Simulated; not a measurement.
# AlSn under changes of volume

One of the cells (25.236 Å³/atom); the others are scaled copies at fixed shape and fractional positions:

```
Sn Al
1.0
     4.19811    0.00000    0.00000
    -2.09905    3.63567    0.00000
     0.00000    0.00000    3.30685
Sn Al
1 1
Cartesian
  0.0049 2.4017 1.6397
  0.0147 0.0155 -0.0180
```

The cell comes from a database or a generator and needn't be the stable form of this composition.

```yaml
Program: an electronic-structure code
Functional: PBE
Dispersion: D4
Potentials_or_basis: all-electron LAPW, relativistic spinors
Cutoff: 180 eV (chosen from the basis error)
Basis_error_allowed: 0.001 eV/atom
k_mesh: 5 × 5 × 6
Occupations: methfessel-paxton, width 0.2 eV
Spin: spin-orbit coupling, no magnetisation
```

```tsv
volume (Å³/atom)	energy over the lowest point (meV/atom)	pressure (GPa)	largest force (eV/Å)
23.722	1.76	1.2	0.163
24.227	0.00	0.0	0.156
24.731	1.97	-1.2	0.148
25.236	7.22	-2.1	0.141
25.741	?	?	?
26.245	26.00	-3.7	0.128
26.750	38.85	-4.4	0.122
```

Task: What does the run at 25.741 Å³/atom give?

Result: Energy over the lowest point 15.35 meV/atom; pressure -3.0 GPa; largest force 0.134 eV/Å.

Worked out: A Birch-Murnaghan fit of order 3 (a polynomial in V^(-2/3)) to the other rows has its minimum at 24.20 Å³/atom with B0 = V·E''(V) = 57 GPa and B' = 5.3 at fixed shape and positions, which overstates the stiffness. It gives 15.36 meV/atom at 25.741 Å³/atom, against the run's 15.35, and -dE/dV = -3.0 GPa, against -3.0.

Energies are extrapolated to zero smearing.

Caveats: the k mesh is thin for a metal, which can move the energy by tens of meV per atom; pairwise dispersion overbinds metals, which lowers pressure and volume.

Time and hardware: 7 timed runs behind this (PBE+D4 single point with spin-orbit coupling; inputs of 2 atoms) took 81 s to 2.1 min of wall time each (median 1.8 min), on one thread of Intel Xeon at 2.7 GHz. Launch command: `dft run input.yaml --threads 1 --pin off --max-ram 3072MiB --backend cpu --events-out ev --progress --plain --runs-dir out`. The hosts were shared, so the times are rough. The program was a development build.
